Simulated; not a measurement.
Write the native input for the program that does the following.

* Task: relaxation of cell and atoms
* Functional: PBEsol
* Potentials or basis: built-in PAW
* Cutoff: 420 eV (not typed: the program's choice for these potentials)
* k mesh: 8 × 8 × 3
* Occupations: fermi-dirac, width 0.05 eV
* Spin: no spin polarisation

Ta2Se:

```
Ta Se
1.0
     3.37500    0.00000    0.00000
     0.00000    3.37500    0.00000
     0.00000    0.00000    9.83200
Ta Se
4 2
Cartesian
  0.0000 1.6875 9.0690
  1.6875 0.0000 0.7630
  0.0000 1.6875 2.4059
  1.6875 0.0000 7.4261
  0.0000 1.6875 6.2286
  1.6875 0.0000 3.6034
```

One way to write it, as run:

input.yaml

```yaml
crystal:
  lattice:
    - [3.375, 0.0, 0.0]
    - [0.0, 3.375, 0.0]
    - [0.0, 0.0, 9.832]
  atoms:
    - { symbol: Ta, position: [0.0, 0.5, 0.9224] }
    - { symbol: Ta, position: [0.5, 0.0, 0.0776] }
    - { symbol: Ta, position: [0.0, 0.5, 0.2447] }
    - { symbol: Ta, position: [0.5, 0.0, 0.7553] }
    - { symbol: Se, position: [0.0, 0.5, 0.6335] }
    - { symbol: Se, position: [0.5, 0.0, 0.3665] }
hamiltonian:
  xc: pbesol
  pseudopotentials: { kind: paw }
kpoints:
  mp_grid: { grid: [8, 8, 3] }
scf:
  occupations: { method: fermi_dirac, width: 0.05 }
output:
  forces: true
  stress: true
  eigenvalues: true
relax:
  f_tol: 0.01
  max_steps: 40
  cell: { stress_tol: 0.05 }
```

Potentials or basis: built-in PAW.

The run is started by

```console
$ dft run input.yaml --threads 2 --pin off --max-ram 5632MiB --backend cpu --events-out ev --progress --plain --runs-dir out
```

It gave:

```
Relaxed volume                         : 18.48 Å³/atom
Relaxed cell                           : a = 3.356 Å, b = 3.356 Å, c = 9.844 Å, α = 90.00°, β = 90.00°, γ = 90.00°
Space group after relaxing (to 0.05 Å) : P4/nmm (No. 129)
Energy gained by relaxing              : 3.3 meV/atom
Ionic steps                            : 6
Pressure after relaxing                : 0.0 GPa
Largest force after relaxing           : 0.005 eV/Å
Band gap on the k mesh                 : none (metal or under the smearing width)
```

Caveat: the plane-wave basis is chosen anew once the cell has moved, so the energies of steps on either side of that aren't comparable; the PAW data sets come from PBE, with cores solved anew for the run's functional, which leaves a small shift of forces and pressure.

Wall time 88 s on 2 threads of Intel(R) Xeon(R) Processor @ 2.50GHz (Skylake/Cascade Lake) (shared host), peak memory 0.51 GiB.
